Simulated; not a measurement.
Crystal: NiO2.

```
Ni O
1.0
     1.40213    0.80952    6.97429
    -1.40213    0.80952    6.97429
     0.00000   -1.61904    6.97429
Ni O
1 2
Direct
  0.00000 0.00000 0.00000
  0.37879 0.37879 0.37879
  0.62121 0.62121 0.62121
```

The cell comes from a database or a generator and needn't be the stable form of this composition.

Base run:

| Quantity | Value |
| --- | --- |
| Program | unnamed code |
| Functional | BLYP |
| Potentials or basis | built-in PAW |
| Cutoff | 420 eV (not typed: the program's choice for these potentials) |
| k mesh | 11 × 11 × 11 |
| Occupations | fermi-dirac, width 0.05 eV |
| Spin | collinear spin, ferromagnetic start |
| Starting moments | [1.0, 0.0, 0.0] μB |

Its results: band gap on the k mesh 1.39 eV, indirect (least direct gap 1.65 eV); pressure 4.6 GPa; net moment 0.00 μB per cell; largest force 0.279 eV/Å.

Task: After a change of settings the same cell gave: band gap on the k mesh 1.34 eV, indirect (least direct gap 1.60 eV); pressure 3.1 GPa; net moment 0.00 μB per cell; largest force 0.208 eV/Å. Which change was it?
A. functional from BLYP to revPBE
B. functional from BLYP to LDA
C. functional from BLYP to PBEsol

Result: A.

Caveats: the PAW data sets come from PBE, with cores solved anew for the run's functional, which leaves a small shift of forces and pressure; the starting moments weren't kept.

Runs at the PBE level aren't shown here.

Wall-clock times with 3 atoms in the input: BLYP band structure, 34 s; LDA band structure, 36 s; revPBE band structure, 36 s; PBEsol band structure, 43 s. They ran on 2 threads of Intel Xeon at 2.5 GHz (Skylake/Cascade Lake). This isn't a like-for-like benchmark. The hosts were shared, so the times are rough. The program was a development build.
